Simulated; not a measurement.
Input and command of a calculation (plane waves; scalar-relativistic PAW potentials unless the input names others):

```yaml
crystal:
  lattice:
    - [2.9504707845, 0.0, 0.0]
    - [-1.4752353923, 2.5551826525, 0.0]
    - [0.0, 0.0, 2.8973536948]
  atoms:
    - { symbol: Ta, position: [0.3333333333, 0.6666666667, 0.5] }
    - { symbol: "N", position: [0.0, 0.0, 0.0] }
basis:
  ecutwfc: 420
kpoints:
  mp_grid: { grid: [18, 18, 14] }
hamiltonian:
  xc: pbe
scf:
  Occupations: { method: fermi_dirac, width: 0.15 }
  max_iter: 100
output:
  forces: true
  eigenvalues: true
  stress: true
relax:
  adjacent_minimum: "off"
  f_tol: 0.001
  max_steps: 60
  cell: { stress_tol: 0.02, p_target: 3.0 }
```

```bash
dft run input.yaml --threads 1 --pin off --max-ram 3072MiB --backend cpu --events-out ev --progress --plain --runs-dir out
```

Task: Will this input run?

Result: The program refuses it, because of a misspelt key (the key scf.occupations typed as Occupations). With the key spelt rightly it is accepted.

Abridged log:
```
Error: YAML parse error: error: line 16 column 3: unknown field `Occupations`, expected one of max_iter, algorithm, n_extra_bands, self_checks, convergence, lower_state_search, omitted_lower_state_checks, lower_solution_reach, mixing, occupations, eigensolver, initial_density, exx
  --> <input>:16:3
   |
14 |   xc: pbe
15 | scf:
16 |   Occupations: { method: fermi_dirac, width: 0.15 }
   |   ^ unknown field `Occupations`, expected one of max_iter, algorithm, n_extra_bands, self_checks, convergence, lower_state_search, omitted_lower_state_checks, lower_solution_reach, mixing, occupations, eigensolver, initial_density, exx
17 |   max_iter: 100
18 | output:
   |
```